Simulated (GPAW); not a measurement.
NaCl: equation of state with PBE

The system is NaCl.

```
Cl Na
1.0
     0.00000    2.79406    2.79406
     2.79406    0.00000    2.79406
     2.79406    2.79406    0.00000
Cl Na
1 1
Cartesian
  2.7941 2.7941 2.7941
  0.0000 0.0000 0.0000
```

The cell is a database's computed one.

* Program: GPAW 26.7.0
* Task: equation of state
* Functional: PBE
* Potentials or basis: GPAW PAW data sets (gpaw-data 1.2.1)
* Cutoff: 800 eV
* Basis: pw
* k mesh: 8 × 8 × 8
* Occupations: fermi-dirac, width 0.05 eV
* Spin: no spin polarisation
* Maxiter: 150
* Eos scales: [0.94, 0.96, 0.98, 1.0, 1.02, 1.04, 1.06]

```yaml
Equilibrium_volume: "23.10 Å³/atom (rough: see the caveat)"
Bulk_modulus: 23 GPa (rough)
```

Energy against volume, from the lowest point:
| volume (Å³/atom) | energy (meV/atom) |
| --- | --- |
| 20.504 | 26.81 |
| 20.940 | 17.83 |
| 21.376 | 10.92 |
| 21.813 | 5.87 |
| 22.249 | 2.47 |
| 22.685 | 0.56 |
| 23.121 | 0.00 |

Run time: 100 s on 1 thread of Arm Neoverse V2 (shared host), peak memory 0.33 GiB.

Caveat: the minimum lies near or beyond the end of the volumes run.
